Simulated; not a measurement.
Debugging the levels without and with spin-orbit coupling of KBr, space group Fm-3m (the Python package of the program (0.2.0)).

`kbr.py`
```python
# -*- coding: utf-8 -*-
"""What spin-orbit coupling does to the bands of KBr."""

from dataclasses import dataclass

import dft as az
from pymatgen.core import Lattice, Structure
from pymatgen.io.ase import AseAtomsAdaptor


@dataclass
class Options:
    xc: str = "pbesol"
    cutoff: int = 420
    smearing: str = "fixed"
    n_empty: int = -2


opts = Options()

pmg_structure = Structure(
    Lattice([[0.0, 3.3, 3.3], [3.3, 0.0, 3.3], [3.3, 3.3, 0.0]]),
    ["K", "Br"],
    [
        [0.0, 0.0, 0.0],
        [0.5, 0.5, 0.5],
    ],
)
crystal = az.Crystal.from_ase(AseAtomsAdaptor.get_atoms(pmg_structure))

base = (
    crystal.calculation()
    .functional(opts.xc)
    .basis(opts.cutoff)  # plane waves up to this kinetic energy
    .kpoints(6)  # the mesh must be finer for metals
    .occupations(opts.smearing)  # no smearing
    .scf(extra_bands=opts.n_empty)
    .band_table()
)
for label, variant in (("scalar-relativistic", base), ("spin-orbit", base.spin(soc=True))):
    rep = variant.run(threads=1, backend="cpu").report
    zero = rep["band_edges_ev"][0] if rep.get("band_edges_ev") else rep["fermi_energy_ev"]
    near = [round(e - zero, 3) for e in rep["eigenvalues_ev"][0] if abs(e - zero) < 3]
    print(label)
    print("  band edges (eV):", [round(e, 3) for e in rep.get("band_edges_ev") or []] or "none reported")
    print("  levels at k =", rep["kpoints_frac"][0], "within 3 eV of the zero:", near)
```

Running `python kbr.py` prints:
```text
Traceback (most recent call last):
  File "kbr.py", line 41, in <module>
    rep = variant.run(threads=1, backend="cpu").report
          ~~~~~~~~~~~^^^^^^^^^^^^^^^^^^^^^^^^^^
  ...
dft.RefusalError: YAML parse error: error: line 17 column 18: invalid u64
  --> <input>:17:18
   |
15 |   xc: pbesol
16 | scf:
17 |   n_extra_bands: -2
   |                  ^ invalid u64
18 |   occupations:
19 |     method: fixed
   |
```
(Library frames cut from the traceback.)

What is wrong, and how is it mended?

The fault: a negative count of extra bands. The correction:

```diff
--- before
+++ after
@@ -15,3 +15,3 @@
     smearing: str = "fixed"
-    n_empty: int = -2
+    tolerance: float = 1e-07
 
@@ -36,3 +36,3 @@
     .occupations(opts.smearing)  # no smearing
-    .scf(extra_bands=opts.n_empty)
+    .scf(tolerance=opts.tolerance)
     .band_table()
```

The mended script runs so:

```console
$ python kbr.py
scalar-relativistic
  band edges (eV): [0.98, 5.262]
  levels at k = [0.0, 0.0, 0.0] within 3 eV of the zero: [-0.0, -0.0, 0.0]
spin-orbit
  band edges (eV): [1.142, 5.261]
  levels at k = [0.0, 0.0, 0.0] within 3 eV of the zero: [-0.5, -0.5, -0.0, -0.0, 0.0, 0.0]
```

What to keep in mind:
- The structure is a deposited one; some such entries were measured under pressure or heat, so a shift against it needn't be the functional's error alone.
- Levels are Kohn-Sham eigenvalues on this mesh.
- With spin-orbit coupling each level holds one electron and, with inversion or at time-reversal points, comes in pairs; a window in energy can cut a split set.
- The whole script took 6.9 s on 1 thread of Intel(R) Xeon(R) Platinum 8259CL CPU @ 2.50GHz (Skylake/Cascade Lake), with other jobs on the host, peak memory 0.56 GiB.
